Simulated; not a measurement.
ThAs:

```
CELL_PARAMETERS angstrom
0.00000 2.98600 2.98600
2.98600 0.00000 2.98600
2.98600 2.98600 0.00000
ATOMIC_POSITIONS crystal
Th 0.00000 0.00000 0.00000
As 0.50000 0.50000 0.50000
```

Base run:

| Property | Result |
| --- | --- |
| Program | unnamed code |
| Functional | RPBE |
| Potentials or basis | built-in PAW |
| Cutoff | 420 eV (not typed: the program's choice for these potentials) |
| k mesh | 8 × 8 × 8 |
| Occupations | fermi-dirac, width 0.05 eV |
| Spin | no spin polarisation |

Its results: band gap on the k mesh none (metal or under the smearing width); pressure 3.8 GPa.

Problem. The run is repeated on the same cell with these changes: functional from RPBE to r2SCAN; cutoff from 420 eV (not typed: the program's choice for these potentials) to 500 eV (not typed: the program's choice for these potentials). What comes out?

Solution. Band gap on the k mesh none (metal or under the smearing width); pressure 2.2 GPa.

Caveats: spin-orbit coupling is left out, which moves the levels of the heavy elements; the PAW data sets come from PBE, with cores solved anew for the run's functional, which leaves a small shift of forces and pressure; the magnetic or orbital state may not be the lowest (some runs).

Wall-clock times with 2 atoms in the input: RPBE band structure, 3.8 s; r2SCAN band structure, 6.2 s. They ran on 2 threads of AMD EPYC 7R43 (Zen 3). The times give a sense of scale, and aren't a controlled comparison. The hosts were shared with other jobs. The program was a development build.
